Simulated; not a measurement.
**Energy landscape near a HfB structure**

Level of theory: DFT PBEsol, scalar-relativistic, plane waves, PAW.

Cutoff 420 eV; k points 14×14×14 on the computed 2-atom cell (Γ-centred); Gaussian smearing, width 0.10 eV; no spin polarisation.

Reference cell:

```xyz
2
Lattice="0.0000 2.3100 2.3100 2.3100 0.0000 2.3100 2.3100 2.3100 0.0000" Properties=species:S:1:pos:R:3 pbc="T T T"
Hf    2.3100    2.3100    2.3100
B     0.0000    0.0000    0.0000
```

Each variant moves atoms of this cell by the vectors given, if any (Å), and then applies a symmetric strain (tensor components, Cartesian axes). The reference cell isn't relaxed at this level. Energies are per atom at zero smearing, counted from the lowest variant. Pressure is positive in compression.

1. strain (xx yy zz yz xz xy, %) 4.32 2.82 4.32 0.33 -0.24 0.33; moves: Hf1 (0.021, 0.000, -0.021); B2 (-0.021, 0.000, 0.021)
2. strain (xx yy zz yz xz xy, %) 2.52 4.43 3.62 0.00 -0.20 0.00; moves: Hf1 (0.084, 0.000, -0.124); B2 (-0.084, 0.000, 0.124)
3. strain (xx yy zz yz xz xy, %) 1.09 2.59 2.59 0.00 0.00 0.00
4. strain (xx yy zz yz xz xy, %) 2.38 -3.62 -3.62 0.00 0.00 0.00

```csv
result,ΔE (meV/atom),P (GPa),largest force (eV/Å)
A,247.4,39.15,0.00
B,218.2,6.43,3.10
C,0.0,-0.68,0.50
D,7.8,8.83,0.00
```

Which variant gave which result?

A is 4, B is 2, C is 1, D is 3. The pressure falls as the cell grows: from the smallest volume to the largest the variants are 4, 3, 2, 1.

Spin–orbit coupling is left out, which can shift energies with elements as heavy as these.

Run times: 4 timed runs behind this (PBEsol single point; inputs of 2 atoms) took 15 to 96 s of wall time each, on one thread (processor not recorded). Launch command: `dft run input.yaml --threads 1 --pin off --max-ram 1331MiB --backend cpu --events-out ev --progress --plain --runs-dir out`. The program was a development build.
